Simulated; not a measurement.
The system is Al2O3.

```
CELL_PARAMETERS angstrom
1.50084 0.86651 5.76671
-1.50084 0.86651 5.76671
0.00000 -1.73302 5.76671
ATOMIC_POSITIONS crystal
Al 0.30674 0.30674 0.30674
Al 0.80706 0.80706 0.80706
O 0.19349 0.19349 0.19349
O 0.41788 0.41788 0.41788
O 0.97183 0.97183 0.97183
```

Measurements of this composition are mostly on another form, of space group No. 167.

- Program: an electronic-structure code
- Task: relaxation of cell and atoms
- Functional: RPBE
- Potentials or basis: built-in PAW
- Cutoff: 420 eV (not typed: the program's choice for these potentials)
- k mesh: 10 × 10 × 10
- Occupations: fermi-dirac, width 0.05 eV
- Spin: no spin polarisation

At the start: volume 9.00 Å³/atom.

Where does the relaxation end?

It ends after 8 steps and the volume is 9.52 Å³/atom (+5.7 %); space group R3m (No. 160, to 0.05 Å).

Step by step:
```
step  energy change (eV)  largest force (eV/Å)  volume (Å³)
   1              0.0000                0.1105        45.00
   2             -0.0602                0.0250        46.11
   3             -0.0812                0.0440        47.37
   4             -0.0810                0.0098        47.45
   5             -0.0810                0.0056        47.45
   6             -0.0963                0.0056        47.45
   7             -0.0959                0.0020        47.58
   8             -0.0965                0.0020        47.58
```

Final structure:
```
Al O
1.0
     1.52752    0.88191    5.88668
    -1.52752    0.88191    5.88668
     0.00000   -1.76382    5.88668
Al O
2 3
Direct
  0.30691 0.30691 0.30691
  0.80708 0.80708 0.80708
  0.19339 0.19339 0.19339
  0.41786 0.41786 0.41786
  0.97176 0.97176 0.97176
```

Caveat: the plane-wave basis is chosen anew once the cell has moved, so the energies of steps on either side of that aren't comparable; the pressure holds a Pulay correction of +0.7 GPa for the finite cutoff; the PAW data sets come from PBE, with cores solved anew for the run's functional, which leaves a small shift of forces and pressure.

The RPBE cell relaxation behind this (5 atoms in its input) took 40 s of wall time on 2 threads of Arm Neoverse V1, with a peak memory of 0.4 GiB. The command was `dft run input.yaml --threads 2 --pin off --max-ram 5632MiB --backend cpu --events-out ev --progress --plain --runs-dir out`. The host was shared, and the program was a development build.
